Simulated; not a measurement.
# H₂O on several surfaces: where does it stick?

Plane-wave DFT, PBE+D3(BJ), scalar-relativistic PAW potentials, cutoff 420 eV, no spin-orbit coupling; no spin polarisation. One H₂O on the relaxed slab of each surface, relaxed from 2 to 3 starts; the lowest end is kept. E_ads counts from the clean slab and the free molecule, negative is bound, no zero-point or thermal terms.

| surface | area per molecule (Å²) | slab thickness (Å) |
| --- | --- | --- |
| W (Im-3m)(110), top plane W | 28 | 4.5 |
| BN (P6_3/mmc)(001), top plane BN | 49 | 3.3 |
| Si (Fd-3m)(111), top plane Si | 51 | 7.0 |

Problem. Order the surfaces by binding, and say what becomes of the molecule.

Solution.
| surface | E_ads (eV) | ends as | lowest atom over the slab (Å) |
| --- | --- | --- | --- |
| Si (Fd-3m)(111), top plane Si | -0.87 | one piece | 1.33 |
| W (Im-3m)(110), top plane W | -0.75 | one piece | 2.32 |
| BN (P6_3/mmc)(001), top plane BN | -0.15 | one piece | 2.28 |

Problem. What does that mean for selective growth or etching at 600 K?

Solution. Where it stays in one piece the residence time is τ = 10⁻¹³ s × exp(−E_ads/k_BT): Si (Fd-3m)(111), top plane Si 10^-6 s, W (Im-3m)(110), top plane W 10^-7 s, BN (P6_3/mmc)(001), top plane BN 10^-12 s. The spread of 0.72 eV between the strongest and the weakest surface is 14 k_BT, which favours Si (Fd-3m)(111), top plane Si. Selectivity in a process also hangs on barriers, coverage, defects and the groups that really cover the surface; few starts were tried, so lower ends can exist.

Spin-orbit coupling, left out, matters for the members with heavy elements. The ideal cut has dangling bonds and almost no gap in Si (Fd-3m)(111), top plane Si; real faces reconstruct or are closed and bind more weakly. Slabs are thin, meshes coarse (errors of a tenth or two of an eV), and their faces ideal or simply closed, not reconstructed as in a reactor.

Cost: about 280 core-minutes for the runs cited, on Intel Xeon Platinum 8259CL (Skylake/Cascade Lake), Intel Xeon Platinum 8488C (Sapphire Rapids), Arm Neoverse V1 (shared hosts).